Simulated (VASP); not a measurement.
Input of a VASP 6.6.1 run:

Contents of INCAR:

```
SYSTEM = NaFeO2
PREC     = Accurate       ! precision mode
ENCUT    = 520            ! plane-wave cutoff, eV
EDIFF    = 1E-6           ! SCF threshold, eV
ISMEAR   = 0              ! smearing method
SIGMA    = 0.02           ! smearing width, eV
LREAL    = .False.        ! projectors in reciprocal space
LASPH    = .True.         ! aspherical terms in the spheres
NELM     = 100            ! most SCF steps
ALGO     = Normal         ! electronic algorithm
ISIF     = 2              ! what is computed and relaxed
LWAVE    = .False.        ! write WAVECAR
LCHARG   = .True.         ! write CHGCAR
ISPIN    = 2              ! spin polarisation
MAGMOM   = 3 0 0 0        ! initial moments
LORBIT   = 11             ! projections on sites
LMAXMIX  = 4              ! l up to which the mixer works
GGA      = CA             ! functional
LELF     = .True.         ! ELF
LVHAR    = .True.
```

KPOINTS

```
Automatic mesh
0
Gamma
  10 10 10
  0 0 0
```

POSCAR

```
NaFeO2
1.0
    1.5090029946      0.8712232851      5.3370547170
   -1.5090029946      0.8712232851      5.3370547170
    0.0000000000     -1.7424465703      5.3370547170
Fe Na O
1 1 2
Direct
    0.5000000000      0.5000000000      0.5000000000
    0.0000000000      0.0000000000      0.0000000000
    0.2348611600      0.2348611600      0.2348611600
    0.7651388400      0.7651388400      0.7651388400
```

Potentials or basis: VASP PAW LDA potentials, release 64 (Fe, Na_pv, O).

Run with:

```console
$ cat potpaw_LDA.64/Fe/POTCAR potpaw_LDA.64/Na_pv/POTCAR potpaw_LDA.64/O/POTCAR > POTCAR
$ mpirun -np 1 vasp_std > vasp.out
```

Q: What does it give for the net moment?

A: 2.40 μB per cell.

Q: Predict the band gap on the k mesh.

A: None (metal or under the smearing width).

Stress tensor (GPa, compression positive):
```
-20.56   0.00   0.00
  0.00 -20.56   0.00
  0.00   0.00 -16.43
```

Caveat: so large a pressure means that the cell lies far from this level's equilibrium, or that cutoff or potentials fall short; a cell with one magnetic atom can't hold antiferromagnetic order, which such compounds often take; semilocal functionals often make such compounds metallic where correlation or magnetic order opens a gap, which also shifts bond lengths; forces of over 1 eV/Å show positions far from the minimum, so gaps and moduli don't describe the material at rest. With open d or f shells a metallic result of LDA can be an artefact of self-interaction; +U or a hybrid may open a gap.

The VASP run behind this (4 atoms in its input) needed 6.9 min of wall time on one MPI rank of Intel Xeon 6975P-C (Granite Rapids). The host was shared, so the time is rough.
